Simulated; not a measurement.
# SiC (Moissanite 6H): relaxation and properties

This session takes SiC (Moissanite 6H) and sets out to find the equilibrium cell.

The COD entry's cell or inner coordinates are ideal or old and differ from later refinements, so a difference from it is no clean test against experiment.

Program: an electronic-structure code. Level of theory: DFT r2SCAN, scalar-relativistic, plane waves, PAW. These are calculated values, not measurements.

## (1) Starting point

The structure is hexagonal, space group P6_3mc (No. 186). Conventional cell: a = 3.095 Å, b = 3.095 Å, c = 15.170 Å, α = 90.00°, β = 90.00°, γ = 120.00°. Si (site symmetry 3m) has 4 C at 1.90 Å as nearest neighbours. Around C (site symmetry 3m) lie 4 Si at 1.90 Å.

Structure file:

```
Si C
1.0
     3.09500    0.00000    0.00000
    -1.54750    2.68035    0.00000
     0.00000    0.00000   15.17000
Si C
6 6
Direct
  0.00000 0.00000 0.12500
  0.00000 0.00000 0.62500
  0.33333 0.66667 0.29170
  0.66667 0.33333 0.79170
  0.33333 0.66667 0.95830
  0.66667 0.33333 0.45830
  0.00000 0.00000 0.00000
  0.00000 0.00000 0.50000
  0.33333 0.66667 0.16670
  0.66667 0.33333 0.66670
  0.33333 0.66667 0.83330
  0.66667 0.33333 0.33330
```

The structure comes from the Crystallography Open Database.

(A quick probe on a coarse mesh, which set the mesh and smearing, is not shown.)

## (3) Relaxing cell and atoms

File input.yaml:

```yaml
crystal:
  lattice:
    - [3.095, 0.0, 0.0]
    - [-1.5475, 2.6803486247, 0.0]
    - [0.0, 0.0, 15.17]
  atoms:
    - { symbol: Si, position: [0.0, 0.0, 0.125] }
    - { symbol: Si, position: [0.0, 0.0, 0.625] }
    - { symbol: Si, position: [0.3333333333, 0.6666666667, 0.2917] }
    - { symbol: Si, position: [0.6666666667, 0.3333333333, 0.7917] }
    - { symbol: Si, position: [0.3333333333, 0.6666666667, 0.9583] }
    - { symbol: Si, position: [0.6666666667, 0.3333333333, 0.4583] }
    - { symbol: C, position: [0.0, 0.0, 0.0] }
    - { symbol: C, position: [0.0, 0.0, 0.5] }
    - { symbol: C, position: [0.3333333333, 0.6666666667, 0.1667] }
    - { symbol: C, position: [0.6666666667, 0.3333333333, 0.6667] }
    - { symbol: C, position: [0.3333333333, 0.6666666667, 0.8333] }
    - { symbol: C, position: [0.6666666667, 0.3333333333, 0.3333] }
basis:
  ecutwfc: 500
kpoints:
  mp_grid: { grid: [12, 12, 2] }
hamiltonian:
  xc: r2scan
scf:
  occupations: { method: gaussian, width: 0.02 }
output:
  forces: true
  stress: true
  eigenvalues: true
  write_density: true
  write_potential: true
  elf: true
  volumetric_format: npy
relax:
  adjacent_minimum: "off"
  f_tol: 0.005
  max_steps: 80
  cell: { stress_tol: 0.05 }
```

Launch:

```console
$ dft run input.yaml --threads 4 --pin off --max-ram 10240MiB --backend cpu --events-out ev --progress --plain --runs-dir out
```

**Question.** What will these runs give? Wanted: relaxed cell; volume; formation energy.

**Answer**, as computed:

```
                                                               quantity                                                                        value
                                                           relaxed cell  a = 3.078 Å, b = 3.078 Å, c = 15.106 Å, α = 90.00°, β = 90.00°, γ = 120.00°
                                                   space group (0.01 Å)                                                             P6_3mc (No. 186)
                                                                 volume                                                                10.33 Å³/atom
formation energy (elements from runs with the same settings, not shown)                                                                -0.30 eV/atom
```

The relaxed volume is 1.5 % smaller than at the start. The start is a reported cell, which holds thermal expansion that this zero-temperature run lacks. A measured lattice constant a of SiC is 3.0806 Å (300 K; a printed reference work, textbook); the calculated 3.078 Å misses it by -0.1 %. Against the measured lattice constant c of SiC, 15.1173 Å (300 K; a printed reference work, textbook), the calculated 15.106 Å is off by -0.1 %. That is the cell relaxed with r2SCAN, without thermal expansion or zero-point motion.

**Sources of the measured values.**

The hexagonal space group P6₃mc covers several stackings of SiC, so each value below belongs to the polytype named.

For 6H at 292 K, polarised infrared reflectance puts the E1(TO) mode at 797.5 cm⁻¹ and the LO mode for E ⊥ c at a wavelength of 10.26 µm [2]. The TO value is a one-oscillator fit to a gray crystal, with reflectance scaled to a 97% maximum; the colour is linked to impurities that should not affect the main band [2].

For E ∥ c, A1(TO) is fitted at 787.8 cm⁻¹; its position is hard to constrain but clearly below that for E ⊥ c [2]. The corresponding A1(LO) is 966.9 cm⁻¹ with one oscillator and 968.9 cm⁻¹ with four [2]. Compiled 6H dielectric constants along c are 10.03 (static) and 6.70 (high-frequency) [3]. Their ratio, about 1.5, matches the squared LO/TO frequency ratio; this is a consistency check rather than independent support, since static constants of SiC are commonly derived from phonon frequencies by this very relation.

The four-oscillator fit adds weak features at 836.0 (broad), 883.7 and 888.5 cm⁻¹; the source suggests that impurities are connected with the strength of the folded modes [2]. A synthetic moissanite gem shows a further weak mode at 970.0 cm⁻¹ for E ⊥ c, which the source finds consistent with zone folding [2].

Hard X-ray photoemission from n-type 4H wafers, through about 10 nm of annealed SiO₂ on the Si face, gives C 1s at 282.7 eV, alike for four annealing atmospheres [6]. For the N₂-annealed sample, Si 1s lies at 1840.5 ± 0.1 eV, and Si 2s at 151.8 and 151.9 ± 0.1 eV with 6 and 4 keV photons [6]. These energies depend on the Fermi level, so splittings compare better with theory than absolute positions.

Compiled 6H bond lengths are 1.886 Å (three bonds) and 1.894 Å (along the stacking axis) [7]. Compiled cyclotron-resonance masses for 6H are 0.66 ± 0.02 (perpendicular) and 1.85 ± 0.03 m₀ (parallel) for holes, and 0.48 ± 0.02 m₀ for electrons (perpendicular) [8].

The compiled 6H indirect gap, 3.02 eV, is labelled room temperature [4] but matches the known low-temperature excitonic gap. Zero-point motion and exciton binding both place such an edge below a static quasiparticle gap.

Raman lines of a natural 6H grain from siliceous breccia include A1(LO) at 963.0 ± 0.3 cm⁻¹, below both infrared results, and E2(TO) at 762.0 and 783.0 ± 0.3 cm⁻¹ [1]. The E2 lines are unusual, lying some 5 cm⁻¹ below their customary positions.

Several compiled values are doubtful. The 4H c axis of 10.053 Å [3] is roughly 0.3% short. The 6H expansion along a, 4.3 × 10⁻⁶ /K [5], is too high for room temperature, where about 3 × 10⁻⁶ /K is usual. The 4H exciton binding energy of 35 meV [9] compares with a usual 20 meV. The 6H "optical phonon energy" of 0.104 eV [10] falls between the zone-centre TO and LO energies and represents neither.

Sources

[1] "Insight into the structural, elastic and electronic properties of a new orthorhombic 6O-SiC polytype" (2020, doi:10.1038/s41598-020-64415-4)
[2] "Optical properties of silicon carbide for astrophysical applications I. New laboratory infrared reflectance spectra and optical constants" (2008, arXiv:0803.1210)
[3] a printed reference work, on basic parameters of silicon carbide polytypes
[4] a printed reference work, on semiconductor band gaps, excitons and lattice parameters
[5] a printed reference work, on material properties of III-nitride semiconductors and SiC
[6] "Effects of nitridation on SiC/SiO$_2$ structures studied by hard X-ray photoelectron spectroscopy" (2019, arXiv:1912.06592)
[7] a printed reference work, on structural, mechanical and thermal properties of silicon carbide polytypes
[8] a printed reference work, on effective masses and transport in group IV semiconductors
[9] a printed reference work, on zinc oxide ultraviolet photodetectors and wide-gap semiconductors
[10] a printed reference work, on MESFET devices and semiconductor material properties

A printed reference work, textbook reports, for a bulk crystal of SiC at 300 K: lattice constant a 3.0806 Å; lattice constant c 15.1173 Å.

Wall time of the runs with 12 atoms in the input: r2SCAN single point, 3.6 s; r2SCAN cell relaxation, 41 s. They ran on 4 threads of Arm Neoverse V1. This isn't a like-for-like benchmark. The hosts were shared, and the program was a development build.
